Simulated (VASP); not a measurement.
# GaP (P6_3mc) in VASP: further runs, part 2 of 2

VASP 6.6.1. The steps go on from the part before.

## 3. Single point, PBE

INCAR reads:

```
SYSTEM = GaP
PREC = Accurate
ENCUT = 520
EDIFF = 1E-6
ISMEAR = 0
SIGMA = 0.026000000000000002
LREAL = .FALSE.
LASPH = .TRUE.
NELM = 60
ALGO = Normal
ISIF = 2
LWAVE = .FALSE.
LCHARG = .FALSE.
GGA = PE
```

KPOINTS reads:

```
regular mesh
0
G
  8 8 4
  0 0 0
```

POSCAR reads:

```
GaP
1.0
    3.8417188846      0.0000000000      0.0000000000
   -1.9208594423      3.3270261483      0.0000000000
    0.0000000000      0.0000000000      6.3329327300
Ga P
2 2
Direct
    0.3333333333      0.6666666667      0.0000544900
    0.6666666667      0.3333333333      0.5000544900
    0.3333333333      0.6666666667      0.3739455100
    0.6666666667      0.3333333333      0.8739455100
```

Potentials or basis: VASP PAW PBE potentials, release 64 (Ga_d, P).

On the command line:

```console
$ cat potpaw_PBE.64/Ga_d/POTCAR potpaw_PBE.64/P/POTCAR > POTCAR
$ mpirun -np 1 vasp_std > vasp.out
```

OUTCAR:

```text
SYSTEM = GaP
   PREC = Accurate
   ENCUT = 520
   EDIFF = 1E-6
   ISMEAR = 0
   LREAL = .FALSE.
   LASPH = .TRUE.
   NELM = 60
   ISIF = 2
   GGA = PE

 ion  position               nearest neighbor table
   1  0.333  0.667  0.000-   4 2.36   4 2.36   4 2.36   3 2.37
   2  0.667  0.333  0.500-   3 2.36   3 2.36   3 2.36   4 2.37
   3  0.333  0.667  0.374-   2 2.36   2 2.36   2 2.36   1 2.37
   4  0.667  0.333  0.874-   1 2.36   1 2.36   1 2.36   2 2.37

  LATTYP: Found a hexagonal cell.
 ALAT       =     3.8417188846
 C/A-ratio  =     1.6484633364

  Lattice vectors:

 A1 = (   3.8417188846,   0.0000000000,   0.0000000000)
 A2 = (  -1.9208594423,   3.3270261483,   0.0000000000)
 A3 = (   0.0000000000,   0.0000000000,   6.3329327300)

Analysis of symmetry for initial positions (statically):
=====================================================================
 Subroutine PRICEL returns:
 Original cell was already a primitive cell.

 Routine SETGRP: Setting up the symmetry group for a
 hexagonal supercell.
[... 171 lines left out ...]
  free energy    TOTEN  =       -18.19751768 eV

  energy without entropy =      -18.19751768  energy(sigma->0) =      -18.19751768

 E-fermi :   4.8981     XC(G=0):  -9.8292

 val. band max:        4.7532254757   @ k =   0.0000   0.0000   0.0000
 cond. band min:       6.1197187816   @ k =   0.0000   0.0000   0.0000
 fundamental gap:      1.3664933058
 Fermi energy:         4.8981460307

 k-point     1 :       0.0000    0.0000    0.0000
  band No.  band energies     occupation
      1      -9.9826      2.00000
      2      -9.9003      2.00000
      3      -9.8956      2.00000
      4      -9.8956      2.00000
      5      -9.8812      2.00000
      6      -9.8812      2.00000
[... 589 lines left out ...]
     21       8.2346      0.00000
     22       8.2346      0.00000

 [... further k-points ...]

------------------------ aborting loop because EDIFF is reached ----------------------------------------

  FORCE on cell =-STRESS in cart. coord.  units (eV):
  Direction    XX          YY          ZZ          XY          YZ          ZX
  --------------------------------------------------------------------------------------
  -------------------------------------------------------------------------------------
  Total        1.2176784      1.2176784      1.2029179      0.0000000      0.0000000     -0.0000000
  in kB       24.1021900     24.1021900     23.8100270      0.0000000      0.0000000     -0.0000000
  external PRESSURE =      24.0048023 kB  Pullay stress =       0.0000000 kB

 VOLUME and BASIS-vectors are now :
 -----------------------------------------------------------------------------
  energy-cutoff  :      520.00
  volume of cell :       80.94
      direct lattice vectors                 reciprocal lattice vectors
     3.841718885  0.000000000  0.000000000     0.260300150  0.150284361  0.000000000
    -1.920859442  3.327026148  0.000000000     0.000000000  0.300568723  0.000000000
     0.000000000  0.000000000  6.332932730     0.000000000  0.000000000  0.157904725

 POSITION                                       TOTAL-FORCE (eV/Angst)
 -----------------------------------------------------------------------------------
     -0.00000      2.21802      0.00035        -0.000000     -0.000000      0.002317
      1.92086      1.10901      3.16681         0.000000      0.000000      0.002317
     -0.00000      2.21802      2.36817        -0.000000      0.000000     -0.002317
      1.92086      1.10901      5.53464        -0.000000      0.000000     -0.002317
 -----------------------------------------------------------------------------------
    total drift:                               -0.000000     -0.000000     -0.000545

  FREE ENERGIE OF THE ION-ELECTRON SYSTEM (eV)
  ---------------------------------------------------
  free  energy   TOTEN  =       -18.1975176836 eV

  energy  without entropy=      -18.1975176836  energy(sigma->0) =      -18.19751768
```

OSZICAR:

```text
N       E                     dE             d eps       ncg     rms          rms(c)
DAV:   1     0.244001868079E+03    0.24400E+03   -0.17678E+04  1320   0.244E+03
DAV:   2     0.871583684504E+01   -0.23529E+03   -0.23042E+03  1424   0.488E+02
DAV:   3    -0.178326925783E+02   -0.26549E+02   -0.26177E+02  1554   0.131E+02
DAV:   4    -0.187196347629E+02   -0.88694E+00   -0.88481E+00  1676   0.250E+01
DAV:   5    -0.187435456906E+02   -0.23911E-01   -0.23897E-01  1768   0.353E+00    0.604E+00
DAV:   6    -0.182466789110E+02    0.49687E+00   -0.11051E+00  1892   0.153E+01    0.374E+00
DAV:   7    -0.181966417138E+02    0.50037E-01   -0.46513E-01  1544   0.375E+00    0.153E+00
DAV:   8    -0.181974290791E+02   -0.78737E-03   -0.76253E-02  1612   0.397E+00    0.225E-01
DAV:   9    -0.181971216930E+02    0.30739E-03   -0.94043E-03  1616   0.192E+00    0.701E-02
DAV:  10    -0.181973381863E+02   -0.21649E-03   -0.11097E-03  1704   0.285E-01    0.416E-02
DAV:  11    -0.181975179805E+02   -0.17979E-03   -0.32281E-04  1724   0.111E-01    0.226E-02
DAV:  12    -0.181975182003E+02   -0.21982E-06   -0.20077E-05  1642   0.393E-02    0.174E-02
DAV:  13    -0.181975176836E+02    0.51668E-06   -0.34488E-06  1314   0.169E-02
   1 F= -.18197518E+02 E0= -.18197518E+02  d E =-.368514E-17
```

stdout:

```text
POSCAR found type information on POSCAR GaP
 POSCAR found :  2 types and       4 ions
 scaLAPACK will be used
 LDA part: xc-table for (Slater+PW92), standard interpolation
 POSCAR, INCAR and KPOINTS ok, starting setup
 FFT: planning ... GRIDC
 FFT: planning ... GRID_SOFT
 FFT: planning ... GRID
 WAVECAR not read
 entering main loop
```

It took 71 s on 1 thread of AMD EPYC 7R43 (Zen 3), shared host; peak memory 0.18 GiB.

Results:

| Item | Value |
| --- | --- |
| Free energy | -18.1975 eV |
| Pressure | 2.4 GPa |
| Band gap on the k mesh | 1.37 eV, direct |

Forces on the atoms (eV/Å):
```
Ga   0.000  0.000  0.002
Ga   0.000  0.000  0.002
P    0.000  0.000 -0.002
P    0.000  0.000 -0.002
```

Levels at points of the mesh, in eV from the valence-band top:
```tsv
k point	band 15	band 16	band 17	band 18	band 19	band 20	band 21	band 22
(0.00, 0.00, 0.00)	-1.24	-0.18	0.00	0.00	1.37	1.84	3.65	3.65
(0.50, 0.00, 0.00)	-4.20	-2.75	-2.47	-1.21	1.53	2.87	3.80	4.63
(0.00, 0.00, 0.50)	-0.70	-0.70	-0.70	-0.70	2.14	2.14	4.42	4.42
(0.50, 0.00, 0.50)	-2.18	-2.18	-2.11	-2.11	1.69	1.69	3.04	3.04
```

## 4. Single point, PBE

INCAR reads:

```
PREC     = Accurate       # precision mode
ENCUT    = 520            # plane-wave cutoff, eV
EDIFF    = 1E-6           # SCF threshold, eV
ISMEAR   = 0              # smearing method
SIGMA    = 0.028999999999999998 # smearing width, eV
LREAL    = F              # projectors in reciprocal space
LASPH    = T              # aspherical terms in the spheres
NELM     = 80             # most SCF steps
ALGO     = Normal         # electronic algorithm
ISIF     = 2              # what is computed and relaxed
LWAVE    = F              # write WAVECAR
LCHARG   = F              # write CHGCAR
GGA      = PE             # functional
NBANDS   = 26             # bands
```

KPOINTS reads:

```
regular mesh
0
Gamma
  8 8 4
```

POSCAR is that of step 3.

On the command line:

```console
$ cat potpaw_PBE.64/Ga_d/POTCAR potpaw_PBE.64/P/POTCAR > POTCAR
$ mpirun -np 1 vasp_std > vasp.out
```

Wall time 55 s (1 thread of Intel Xeon Platinum 8488C (Sapphire Rapids), shared host); peak memory 0.21 GiB.

Results (log left out):

| Item | Value |
| --- | --- |
| Free energy | -18.1975 eV |
| Pressure | 2.4 GPa |
| Band gap on the k mesh | 1.37 eV, direct |

Forces on the atoms (eV/Å):
```
Ga   0.000  0.000  0.002
Ga   0.000  0.000  0.002
P    0.000  0.000 -0.002
P    0.000  0.000 -0.002
```

Levels at points of the mesh, in eV from the valence-band top:
| k point | band 15 | band 16 | band 17 | band 18 | band 19 | band 20 | band 21 | band 22 |
| --- | --- | --- | --- | --- | --- | --- | --- | --- |
| (0.00, 0.00, 0.00) | -1.24 | -0.18 | 0.00 | 0.00 | 1.37 | 1.84 | 3.65 | 3.65 |
| (0.50, 0.00, 0.00) | -4.20 | -2.75 | -2.47 | -1.21 | 1.52 | 2.87 | 3.80 | 4.63 |
| (0.00, 0.00, 0.50) | -0.70 | -0.70 | -0.70 | -0.70 | 2.14 | 2.14 | 4.42 | 4.42 |
| (0.50, 0.00, 0.50) | -2.18 | -2.18 | -2.11 | -2.11 | 1.69 | 1.69 | 3.04 | 3.04 |

## 5. Relaxation of cell and atoms, PBE

INCAR reads:

```
PREC = Accurate
ENCUT = 980
EDIFF = 1E-6
ISMEAR = -1
SIGMA = 0.05
LREAL = False
LASPH = True
NELM = 100
ALGO = Normal
ISIF = 3
LWAVE = False
LCHARG = False
GGA = PE
IBRION = 2
NSW = 60
EDIFFG = -0.005
```

KPOINTS is that of step 4.

POSCAR is that of step 4.

Potentials or basis: VASP PAW PBE potentials, release 64 (Ga_h, P_h).

On the command line:

```console
$ cat potpaw_PBE.64/Ga_h/POTCAR potpaw_PBE.64/P_h/POTCAR > POTCAR
$ mpirun -np 1 vasp_std > vasp.out
```

It took 12 min on 1 thread of Intel Xeon Platinum 8488C (Sapphire Rapids), shared host; peak memory 0.41 GiB.

It converged, with:

```yaml
Free_energy: -18.2168 eV
Relaxed_volume: 20.85 Å³/atom
Relaxed_cell: a = 3.881 Å, b = 3.881 Å, c = 6.395 Å, α = 90.00°, β = 90.00°, γ = 120.00°
Space_group_after_relaxing_to_0.05_Å: P6_3mc (No. 186)
Energy_gained_by_relaxing: 4.7 meV/atom
Ionic_steps: 12
Pressure_after_relaxing: 0.0 GPa
Band_gap_on_the_k_mesh: 1.29 eV, direct
```

Step by step:
| step | energy change (eV) | largest force (eV/Å) | pressure (GPa) | volume (Å³) |
| --- | --- | --- | --- | --- |
| 1 | 0.0000 | 0.0029 | 2.48 | 80.94 |
| 2 | -0.0145 | 0.0154 | -1.08 | 84.67 |
| 3 | -0.0188 | 0.0095 | 0.04 | 83.43 |
| 4 | -0.0188 | 0.0100 | -0.10 | 83.48 |
| 5 | -0.0188 | 0.0019 | 0.07 | 83.34 |
| 6 | -0.0188 | 0.0072 | -0.06 | 83.42 |
| 7 | -0.0188 | 0.0040 | 0.09 | 83.38 |
| 8 | -0.0188 | 0.0068 | 0.04 | 83.40 |
| 9 | -0.0188 | 0.0074 | -0.03 | 83.41 |
| 10 | -0.0188 | 0.0048 | 0.05 | 83.40 |
| 11 | -0.0188 | 0.0069 | 0.02 | 83.41 |
| 12 | -0.0188 | 0.0006 | 0.01 | 83.41 |

Final structure:
```
Ga P
1.0
     3.88093    0.00000    0.00000
    -1.94047    3.36099    0.00000
     0.00000    0.00000    6.39479
Ga P
2 2
Direct
  0.33333 0.66667 0.99998
  0.66667 0.33333 0.49998
  0.33333 0.66667 0.37402
  0.66667 0.33333 0.87402
```

Levels at points of the mesh, in eV from the valence-band top:
```csv
k point,band 14,band 15,band 16,band 17,band 18,band 19,band 20,band 21,band 22
"(0.00, 0.00, 0.00)",-1.19,-1.19,-0.17,0.00,0.00,1.29,1.60,3.67,3.67
"(0.50, 0.00, 0.00)",-5.57,-4.05,-2.65,-2.36,-1.16,1.56,2.79,3.81,4.64
"(0.00, 0.00, 0.50)",-3.95,-0.67,-0.67,-0.67,-0.67,2.04,2.04,4.42,4.42
"(0.50, 0.00, 0.50)",-6.56,-2.10,-2.10,-2.02,-2.02,1.68,1.68,3.08,3.08
```

## 6. Overview

| task | potentials or basis | cell | cutoff (eV) | smearing | gap on the mesh (eV) | pressure (GPa) |
| --- | --- | --- | --- | --- | --- | --- |
| single point | VASP PAW PBE potentials, release 64 (Ga_d, P) | as given | 520 | gaussian 0.03 eV | 1.37 | 2.4 |
| single point | VASP PAW PBE potentials, release 64 (Ga_d, P) | as given | 520 | gaussian 0.026 eV | 1.37 | 2.4 |
| single point | VASP PAW PBE potentials, release 64 (Ga_d, P) | as given | 520 | gaussian 0.029 eV | 1.37 | 2.4 |
| relaxation of cell and atoms | VASP PAW PBE potentials, release 64 (Ga_h, P_h) | relaxed | 980 | fermi-dirac 0.05 eV | 1.29 | 0.0 |

Alike in all rows: level PBE; no spin polarisation; k mesh 8 × 8 × 4.

Total energies depend on the potentials used, so only differences within one code and one set of settings carry meaning.
